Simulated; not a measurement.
## AlGaN2 (P-4m2), a vibration from a frozen displacement

Theory: DFT r2SCAN, scalar-relativistic, plane waves, PAW. The runs took a 500 eV cutoff, a Γ-centred 8×8×6 mesh and Gaussian smearing (0.05 eV). No spin polarisation. Energies are free energies at this smearing, counted from the undisturbed cell; pressure is positive in compression.

The undisturbed cell (relaxed at this level; it needn't be the usual structure):

```yaml
crystal:
  lattice:
    - [3.13853, 0.00000, 0.00000]
    - [0.00000, 3.13853, 0.00000]
    - [0.00000, 0.00000, 4.42236]
  atoms:
    - { symbol: Al, position: [0.50000, 0.50000, 0.50000] }
    - { symbol: Ga, position: [0.00000, 0.00000, 0.00000] }
    - { symbol: N, position: [0.50000, 0.00000, 0.73908] }
    - { symbol: N, position: [0.00000, 0.50000, 0.26092] }
```

Every N atom is moved by x along the Cartesian unit vector (0.000, -0.829, -0.559); the cell and all other atoms stay fixed. The cell's volume is 43.56 Å³; the moved atoms weigh 28.014 u together and the others 96.705 u.

| x (Å) | ΔE (meV/cell) | total force on the moved atoms along the move (eV/Å) | pressure (GPa) |
| --- | --- | --- | --- |
| -0.5000 | 1489.82 | 3.2609 | 11.1099 |
| -0.3750 | 1046.77 | 3.7535 | 8.2942 |
| -0.2500 | 576.58 | 3.6399 | 4.7235 |
| -0.1250 | 177.42 | 2.5477 | 1.4784 |
| 0.0000 | 0.00 | 0.0000 | 0.0052 |
| 0.1250 | 266.35 | -4.6977 | 2.2058 |
| 0.2500 | 1312.32 | -12.7371 | 10.6630 |
| 0.3750 | 3680.14 | -26.3503 | 29.0564 |
| 0.5000 | 8306.53 | -49.8405 | 62.9820 |

What frequency belongs to this motion?

The force constant is k = −dF/dx = 28.982 eV/Å², from the parabola through x = -0.1250, 0 and 0.1250. In every cell the moved atoms swing against the rest, so the mass is μ = m₁m₂/(m₁ + m₂) = 21.722 u, and ν̃ = 521.5 cm⁻¹ × √(|k|/μ) = 602 cm⁻¹. Steps this long are already anharmonic: the energies of the same points give k = 28.401 eV/Å², so the harmonic k is uncertain by that gap or more. The pattern needn't be a normal mode: ν̃² is then a weighted mean of the squared nonzero frequencies at the zone centre of this cell, taken without macroscopic field, so it lies between the lowest and the highest of them.

How far does the harmonic law reach?

At x = -0.500 Å, kx²/2 = 3622.71 meV against the computed 1489.82 meV (-58.9 %): the well softens in this direction at large amplitude.

The potential is strongly lopsided because nitrogen sits in a tetrahedral site without inversion symmetry. Positive x drives each N almost straight at one cation, Al for one N and Ga for the other, so short-range repulsion makes the energy climb to 8306.53 meV at 0.5000 Å. Negative x stretches that same bond and pushes N towards the open side of its tetrahedron, at a cost of only 1489.82 meV. There the restoring force peaks near -0.3750 Å and then weakens, as expected for an overstretched bond, but it still points back to the start, so no second minimum appears along this path.

The cubic term behind this asymmetry cancels in the symmetric estimate of k. The remaining gap between the force and energy values suggests a positive quartic term, with the true harmonic constant slightly below both. A frequency near 602 cm⁻¹ is reasonable for a transverse optical motion, lying between those of zincblende GaN and AlN. The corresponding longitudinal vibration would be stiffer, since this polar displacement then also works against its own electric field.

Timing: 9 of the runs behind this (r2SCAN single point; inputs of 4 atoms) took 25 to 64 s of wall time each (median 51 s), on one thread of Intel Xeon at 2.5 GHz (Skylake/Cascade Lake). Launch command: `dft run input.yaml --threads 1 --pin off --max-ram 2560MiB --backend cpu --events-out ev --progress --plain --runs-dir out`. The hosts were shared with other jobs. The program was a development build.
